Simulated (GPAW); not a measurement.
# TiS2 (P-3m1) in GPAW: reference runs, part 2 of 2

GPAW 26.7.0.

## (4) Equation of state, PBE

run.py

```python
from ase import Atoms
from ase.eos import EquationOfState
from ase.io import Trajectory
from ase.units import GPa
from gpaw import GPAW, PW

atoms = Atoms(['Ti', 'S', 'S'],
              cell=[[3.412, 0.0, 0.0],
                    [-1.706, 2.9548786777, 0.0],
                    [0.0, 0.0, 5.695]],
              scaled_positions=[[0.0, 0.0, 0.0],
                                [0.6666666667, 0.3333333333, 0.75],
                                [0.3333333333, 0.6666666667, 0.25]],
              pbc=True)

traj = Trajectory('eos.traj', 'w')
volumes, energies = [], []
for x in [0.94, 0.96, 0.98, 1.0, 1.02, 1.04, 1.06]:
    a = atoms.copy()
    a.set_cell(atoms.cell * x**(1 / 3), scale_atoms=True)
    calc = GPAW(mode=PW(600),
                xc='PBE',
                kpts={'size': (9, 9, 5), 'gamma': True},
                occupations={'name': 'fermi-dirac', 'width': 0.05},
                nbands=24,
                convergence={'density': 1e-05, 'energy': 1e-05},
                maxiter=150,
                txt=f'eos-{x:.2f}.txt')
    a.calc = calc
    energies.append(a.get_potential_energy(force_consistent=True))
    volumes.append(a.get_volume())
    p = -a.get_stress()[:3].mean() / GPa
    calc.write(f'eos-{x:.2f}.gpw')
    traj.write(a)
    print(f'{x:.2f} {volumes[-1]:10.4f} A^3 {energies[-1]:14.6f} eV {p:9.3f} GPa', flush=True)

v0, e0, B = EquationOfState(volumes, energies, eos='birchmurnaghan').fit()
print(f'V0 = {v0:.4f} A^3, E0 = {e0:.6f} eV, B0 = {B / GPa:.2f} GPa')
```

Potentials or basis: GPAW PAW data sets (gpaw-data 1.2.1), pw.

Run with:

```
$ OMP_NUM_THREADS=1 python run.py
```

What it wrote:

```text
__  _  _
 | _ |_)|_||  |
 |__||  | ||/\| - 26.7.0

Input parameters:
  mode=PW(ecut=600.0),
  convergence={'density': 1e-05, 'energy': 1e-05},
  kpts=MonkhorstPack(size=(9, 9, 5), gamma=True),
  maxiter=150,
  nbands=24,
  occupations=Occupations(name='fermi-dirac', width=0.05),
  xc=XC(name='PBE')

Diagonalizing LCAO Hamiltonian
Converting LCAO to pw mode

            S

         S

       Ti

Atoms  # Å, Bohr magnetons
|   | symbol |         x |        y |        z |    initial magnetic moments |
|---|--------|-----------|----------|----------|-----------------------------|
| 0 |     Ti |  0.000000 | 0.000000 | 0.000000 | ( 0.0000,  0.0000,  0.0000) |
| 1 |      S |  1.671174 | 0.964853 | 4.184057 | ( 0.0000,  0.0000,  0.0000) |
| 2 |      S | -0.000000 | 1.929705 | 1.394686 | ( 0.0000,  0.0000,  0.0000) |

Unit cell  # Å
| periodic |         x |        y |        z |  lengths |     angles |
|----------|-----------|----------|----------|----------|------------|
|      yes |  3.342348 | 0.000000 | 0.000000 | 3.342348 |  90.000000 |
|      yes | -1.671174 | 2.894558 | 0.000000 | 3.342348 |  90.000000 |
|      yes |  0.000000 | 0.000000 | 5.578743 | 5.578743 | 120.000000 |

Number of symmetries: 12
Symmetry operations  # r_c * U_cc + t_c -> r_c
|    | kind |            matrix            |
|----|------|------------------------------|
|  0 |  σ   |  1, 1, 0,  0,-1, 0,  0, 0, 1 |
|  1 |  S6  |  1, 1, 0, -1, 0, 0,  0, 0,-1 |
|  2 |  E   |  1, 0, 0,  0, 1, 0,  0, 0, 1 |
|  3 |  C2  |  1, 0, 0, -1,-1, 0,  0, 0,-1 |
|  4 |  C2  |  0, 1, 0,  1, 0, 0,  0, 0,-1 |
|  5 |  C3  |  0, 1, 0, -1,-1, 0,  0, 0, 1 |
|  6 |  S6  |  0,-1, 0,  1, 1, 0,  0, 0,-1 |
|  7 |  σ   |  0,-1, 0, -1, 0, 0,  0, 0, 1 |
|  8 |  σ   | -1, 0, 0,  1, 1, 0,  0, 0, 1 |
|  9 |  i   | -1, 0, 0,  0,-1, 0,  0, 0,-1 |
| 10 |  C3  | -1,-1, 0,  1, 0, 0,  0, 0, 1 |
| 11 |  C2  | -1,-1, 0,  0, 1, 0,  0, 0,-1 |

BZ-sampling:
  Number of BZ points: 405
  Number of IBZ points: 50

  Monkhorst-Pack size: [9, 9, 5]
  Monkhorst-Pack shift: [0, 0, 0]

K-points  # in reciprocal-cell coordinates
|     |                                coordinates |     weight |
|-----|--------------------------------------------|------------|
|   0 | (  0.00000000,   0.00000000,   0.00000000) | 0.00246914 |
|   1 | (  0.00000000,   0.00000000,   0.20000000) | 0.00493827 |
|   2 | (  0.00000000,   0.00000000,   0.40000000) | 0.00493827 |
|   3 | (  0.11111111,   0.00000000,  -0.40000000) | 0.01481481 |
|   4 | (  0.11111111,   0.00000000,  -0.20000000) | 0.01481481 |
|   5 | (  0.11111111,   0.00000000,   0.00000000) | 0.01481481 |
|   6 | (  0.11111111,   0.00000000,   0.20000000) | 0.01481481 |
|   7 | (  0.11111111,   0.00000000,   0.40000000) | 0.01481481 |
|   8 | (  0.22222222,  -0.11111111,   0.00000000) | 0.01481481 |
|   9 | (  0.22222222,  -0.11111111,   0.20000000) | 0.02962963 |
| ... |                                            |            |
|  49 | (  0.44444444,   0.44444444,   0.40000000) | 0.02962963 |

Plane wave coefficients: 1828
Cutoff: 600.0 eV

Spin-components: 1 (collinear spins)
Bands:           24
Projectors:      16
Spin-degeneracy: 2
Datatype:        complex128

Density:
  Valence electrons: 24.0
  Components: 1
  Grid points: [20 20 32]
  Charge: 0.0  # |e|

Potential:
  Grid points: [20 20 32]

species:
  Ti:
    name:    Titanium
    Z:       22.0
    valence: 12
    core:    10
    charge:  0.0  # [|e|]
    compensation charges:
      type: gauss
      rc: 0.38  # [Å]
      lmax: 2
    cutoffs:
      filter: 2.23  # [Å]
      core: 1.02  # [Å]
    projectors
    | kind |    occ | energy [eV] | rcut [Å] |
    |------|--------|-------------|----------|
    |   3s |  2.000 |     -62.623 |    1.270 |
    |   4s |  2.000 |      -4.466 |    1.270 |
    |   3p |  6.000 |     -38.862 |    1.058 |
    |   4p |  0.000 |      -1.466 |    1.058 |
    |   3d |  2.000 |      -4.258 |    1.058 |
    |    d |        |      22.953 |    1.058 |

    Using partial waves for Ti as LCAO basis

  S:
    name:    Sulfur
    Z:       16.0
    valence: 6
    core:    10
    charge:  0.0  # [|e|]
    compensation charges:
      type: gauss
      rc: 0.24  # [Å]
      lmax: 2
    cutoffs:
      filter: 1.77  # [Å]
      core: 1.66  # [Å]
    projectors
    | kind |    occ | energy [eV] | rcut [Å] |
    |------|--------|-------------|----------|
    |   3s |  2.000 |     -17.254 |    0.974 |
    |   3p |  4.000 |      -7.008 |    0.979 |
    |    s |        |       9.957 |    0.974 |
    |    p |        |      20.203 |    0.979 |
    |    d |        |       0.000 |    0.900 |

    Using partial waves for S as LCAO basis

Reference energy: -44939.254077  # eV

eigensolver:
  PPCG
  Converge bands: occupied
  niter=2

density mixing:
  MSR1-Mixer
  Pratt-step length: 0.05
  Maximum mixing coefficient: 0.75
  Old densities: 10
  SVD Regularization: 0.005
  Good broyden scale: 1.0
  Trust region scale: 1.0
  Backstep threshold: 4.0
  History deletion threshold: 6.0
  Fourier metric: weight=20.0, sigma=0.015

occupation numbers:
  Fermi-Dirac:
    width: 0.0500  # eV

poisson solver:
  ecut: 4800.0  # eV

xc functional:
  name: PBE with 2 nearest neighbor stencil

convergence criteria:
- Maximum integral of absolute [dens]ity change: 1e-05 electrons / valence electron
- Maximum [total energy] change in last 3 cyles: 1e-05 eV / valence electron
- Maximum integral of absolute [eigenst]ate change: 4e-08 eV^2 / valence electron
maximum number of iterations: 150

SCF iterations
|iter     | |      energy | eigst |  dens |
|---------|-|-------------|-------|-------|
|iter:   1| |  -19.371908 | +0.16 |       |
|iter:   2| |  -19.159241 | -2.02 | -1.06 |
|iter:   3| |  -18.622567 | -1.50 | -1.12 |
|iter:   4| |  -18.628064 | -2.93 | -1.57 |
|iter:   5| |  -18.654862 | -3.04 | -1.83 |
|iter:   6| |  -18.632442 | -3.45 | -1.83 |
|iter:   7| |  -18.632290 | -4.74 | -2.80 |
|iter:   8| |  -18.632303c| -6.10 | -3.40 |
|iter:   9| |  -18.632301c| -7.38 | -4.05 |
|iter:  10| |  -18.632302c| -7.72c| -4.77 |
|iter:  11| |  -18.632302c| -8.24c| -5.35c|

Converged in 11 steps
Energy contributions relative to reference atoms: (reference = -44939.254077)

Energy contributions:
  Kinetic:          27.322053
  Coulomb:         -28.115008
  Zero:              0.250590
  External:          0.000000
  Xc:              -18.087218
  Entropy:          -0.005439
  Spinorbit:         0.000000
  ----------------------------
  Free energy:     -18.635021
  Extrapolated:    -18.632302

dipole moment: (-5.340308, -9.249684, -17.827112)  # |e|*Ang

Fermi level: 6.602
Eigenvalues  # (at kpt = [0.000, 0.000, 0.000])
| band index |      eig [eV] | occ [0-2] |
|------------|---------------|-----------|
|          0 |       -50.883 |     2.000 |
|        ... |               |           |
|          2 |       -27.089 |     2.000 |
|          3 |       -27.089 |     2.000 |
|          4 |        -7.531 |     2.000 |
|          5 |        -5.642 |     2.000 |
|          6 |         0.896 |     2.000 |
|          7 |         3.649 |     2.000 |
[... 8 lines left out ...]
|         16 |        10.298 |     0.000 |
|         17 |        12.712 |     0.000 |
|        ... |               |           |
|         23 |        19.280 |     0.000 |

No gap
No difference between direct/indirect transitions

Stress tensor  # eV/Ang^3
|         x |         y |         z |
|-----------|-----------|-----------|
| -0.043457 |  0.000000 |  0.000000 |
|  0.000000 | -0.043457 |  0.000000 |
|  0.000000 |  0.000000 | -0.049255 |

# Writing to eos-0.94.gpw (mode='')
```

Results:

```
Equilibrium volume                        : 19.28 Å³/atom
Bulk modulus at fixed shape and positions : 96 GPa
Pressure derivative of the bulk modulus   : 4.1
```

Energy against volume, from the lowest point:
```tsv
volume (Å³/atom)	energy (meV/atom)
17.991	28.82
18.374	13.61
18.756	4.21
19.139	0.00
19.522	0.51
19.905	5.30
20.287	13.95
```

Caveat: the cell was scaled at fixed shape and fractional positions, which overstates the stiffness of a crystal with free parameters, most of all of layers and chains.

## (5) Summary

```csv
task,cell,gap on the mesh (eV),pressure (GPa),largest force (eV/Å)
single point,as given,none,0.4,0.10
single point,"atoms moved at random, drawn with an rms of 0.05 Å",none,-0.6,0.42
equation of state,as given,-,-,-
```

Alike in all rows: level PBE; potentials or basis GPAW PAW data sets (gpaw-data 1.2.1), pw; no spin polarisation; k mesh 9 × 9 × 5; cutoff (eV) 600; smearing fermi-dirac 0.05 eV.

Caveats: the cell was scaled at fixed shape and fractional positions, which overstates the stiffness of a crystal with free parameters, most of all of layers and chains (some runs).

Total energies depend on the potentials used, so only differences within one code and one set of settings carry meaning.
